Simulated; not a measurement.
ZrS₂: distorted cells

These are results of an electronic-structure code, DFT PBE, scalar-relativistic, plane waves, PAW, not measurements.

Settings: cutoff 420 eV, Γ-centred mesh 9×9×6 on the computed 3-atom cell, Gaussian smearing of 0.02 eV; no spin polarisation.

Reference cell:

```
CELL_PARAMETERS angstrom
3.63000 0.00000 0.00000
-1.81500 3.14367 0.00000
0.00000 0.00000 5.85000
ATOMIC_POSITIONS crystal
Zr 0.00000 0.00000 0.00000
S 0.33333 0.66667 0.24920
S 0.66667 0.33333 0.75080
```

Each variant moves atoms of this cell by the vectors given, if any (Å), and then applies a symmetric strain (tensor components, Cartesian axes). The reference cell isn't relaxed at this level. Energies are per atom at zero smearing, counted from the lowest variant. Pressure is positive in compression.

1. strain (xx yy zz yz xz xy, %) -1.10 -1.10 1.90 0.00 0.00 0.00; moves: S2 (0.000, 0.000, 0.122); S3 (0.000, 0.000, -0.122)
2. strain (xx yy zz yz xz xy, %) -3.54 -3.54 -2.04 0.00 0.00 0.00; moves: S2 (0.000, 0.000, 0.037); S3 (0.000, 0.000, -0.037)
3. strain (xx yy zz yz xz xy, %) -2.10 -2.10 6.90 0.00 0.00 0.00; moves: S2 (0.000, 0.000, 0.073); S3 (0.000, 0.000, -0.073)
4. strain (xx yy zz yz xz xy, %) 5.85 5.85 2.85 0.00 0.00 0.00; moves: S2 (0.000, 0.000, 0.122); S3 (0.000, 0.000, -0.122)
5. strain (xx yy zz yz xz xy, %) -3.92 -3.92 -0.92 0.00 0.00 0.00; moves: S2 (0.000, 0.000, 0.037); S3 (0.000, 0.000, -0.037)
6. strain (xx yy zz yz xz xy, %) 5.15 3.94 -2.20 -6.00 -2.04 1.63; moves: Zr1 (-0.010, 0.091, 0.029); S2 (-0.003, 0.017, 0.137); S3 (0.013, -0.109, -0.165)
7. strain (xx yy zz yz xz xy, %) -1.13 -1.13 0.37 0.00 0.00 0.00; moves: S2 (0.000, 0.000, 0.306); S3 (0.000, 0.000, -0.306)
8. strain (xx yy zz yz xz xy, %) 1.92 1.92 -7.08 0.00 0.00 0.00; moves: S2 (0.000, 0.000, 0.184); S3 (0.000, 0.000, -0.184)

| variant | ΔE (meV/atom) | P (GPa) | largest force (eV/Å) | gap on mesh (eV) | space group |
| --- | --- | --- | --- | --- | --- |
| 1 | 0.0 | -2.94 | 1.42 | 0.37 | P-3m1 |
| 2 | 15.4 | 11.99 | 0.76 | 0.59 | P-3m1 |
| 3 | 14.4 | -2.70 | 1.49 | 0.22 | P-3m1 |
| 4 | 151.1 | -12.09 | 2.21 | 0.60 | P-3m1 |
| 5 | 16.8 | 11.64 | 0.65 | 0.50 | P-3m1 |
| 6 | 115.7 | -7.05 | 2.06 | 0.15 | P1 |
| 7 | 247.9 | -9.07 | 2.98 | 0 | P-3m1 |
| 8 | 9.6 | -2.88 | 1.31 | 0.23 | P-3m1 |

An odd mesh misses points on the zone edge, so a gap read on it can be too wide. The smearing is narrow for a metal on this mesh.

Time and hardware: 8 timed runs behind this (PBE single point; inputs of 3 atoms) took 3.2 to 24 s of wall time each (median 3.8 s), on one thread (processor not recorded). The program was a development build.
